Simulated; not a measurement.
# Co: the effect of functional

Crystal: Co.

```
CELL_PARAMETERS angstrom
2.43659 0.00000 0.00000
-1.21829 2.11015 0.00000
0.00000 0.00000 3.98034
ATOMIC_POSITIONS crystal
Co 0.33333 0.66667 0.74014
Co 0.66667 0.33333 0.25986
```

This isn't the form of Co at room conditions, which is hcp.

The cell isn't the ideal one: volume scaled by 0.94.

Alike in all runs:

* Program: an electronic-structure code
* Task: single point
* Potentials or basis: all-electron LAPW, scalar-relativistic
* Cutoff: 344 eV (chosen from the basis error)
* Basis error allowed: 0.001 eV/atom
* k mesh: 12 × 12 × 7
* Occupations: fermi-dirac, width 0.05 eV
* Spin: collinear spin, ferromagnetic start
* Starting moments: [2.0, 2.0] μB

```csv
functional,pressure (GPa),moment (μB),largest force (eV/Å)
LDA,?,?,?
PBEsol,4.2,3.11,0.67
r2SCAN,11.8,3.53,0.38
```

**Question.** What does the run with functional LDA give?

**Answer.** Pressure -5.2 GPa; moment 3.02 μB; largest force 0.63 eV/Å.

Wall times with 2 atoms in the input: PBEsol single point, 30 s; LDA single point, 31 s; r2SCAN single point, 69 s. They ran on 2 threads of Intel Xeon Platinum 8375C (Ice Lake). Each time covers all that its run computed. The hosts were shared, and the program was a development build.
